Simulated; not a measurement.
TiRh: checking dH/dP = V

All numbers below come from DFT PBEsol, scalar-relativistic, plane waves, PAW. (420 eV cutoff, 14×14×12 k-mesh, Gaussian smearing of 0.10 eV, no spin polarisation)

Starting point, cell and atoms relaxed:

```
Ti Rh
1.0
     2.92635    0.00000    0.00000
     0.00000    2.92635    0.00000
     0.00000    0.00000    3.37021
Ti Rh
1 1
Direct
  0.50000 0.50000 0.50000
  0.00000 0.00000 0.00000
```

Cell and atoms were relaxed at each target pressure within the start's symmetry (P4/mmm), at zero temperature; other phases can be more stable under pressure. H = E + PV with P the target; E is the free energy at the smearing used, whose derivative the pressure is, per atom and counted from zero pressure. The mesh named is that at zero pressure; some other pressures ran on another.

| P (GPa) | V (Å³/atom) | E − E0 (meV) | H − H0 (meV) |
| --- | --- | --- | --- |
| 0 | 14.430 | 0.0 | 0.0 |
| 3 | 14.235 | 1.8 | 268.3 |
| 8 | 13.930 | 12.1 | 707.7 |
| 15 | 13.558 | 38.6 | 1308.0 |
| 30 | 12.901 | 129.6 | 2545.3 |
| 60 | 11.936 | 395.2 | 4865.0 |

Problem. Thermodynamics gives dH/dP = V along a relaxed path. Integrate V over P by the trapezoid rule and compare with the computed enthalpies.

Solution. With 1 eV/Å³ = 160.22 GPa, each step adds the mean volume times ΔP / 160.22:
```tsv
P (GPa)	∫V dP (meV)	H − H0 (meV)	difference (meV)
3	268.4	268.3	0.0
8	707.9	707.7	0.2
15	1308.4	1308.0	0.4
30	2547.0	2545.3	1.7
60	4872.3	4865.0	7.3
```

V(P) curves upward, so the trapezoid rule runs high; integrating a smooth curve through the same points (P as a polynomial of degree 4 in ln V) puts that excess at about 6.8 meV at 60 GPa, against the 7.3 meV found.

Problem. At 60 GPa, how much of the enthalpy change is stored energy and how much is the PV term?

Solution. E rises by 395 meV/atom and PV is 60 × 11.936 / 160.22 = 4470 meV/atom, so PV makes 92 % of ΔH. So between rival structures at high pressure a small difference in volume can outweigh the difference in energy: 1 % of this volume is worth 44.7 meV/atom at this pressure.

Problem. What bulk modulus do the lowest pressures give?

Solution. From the pressures that the runs reached, -3.05 GPa (14.650 Å³) and 2.95 GPa (14.235 Å³), B = −ΔP/Δln V = 6.00 / 0.0287 = 209 GPa, a mean over that range.

Time and hardware: 7 of the runs behind this (inputs of 2 atoms) took 24 to 41 s of wall time each (median 25 s), on one thread of Arm Neoverse V2. Of these: PBEsol cell relaxation, 34 s. Launch command: `dft run input.yaml --threads 1 --pin off --max-ram 2560MiB --backend cpu --events-out ev --progress --plain --runs-dir out`. The hosts were shared with other jobs. The program was a development build.
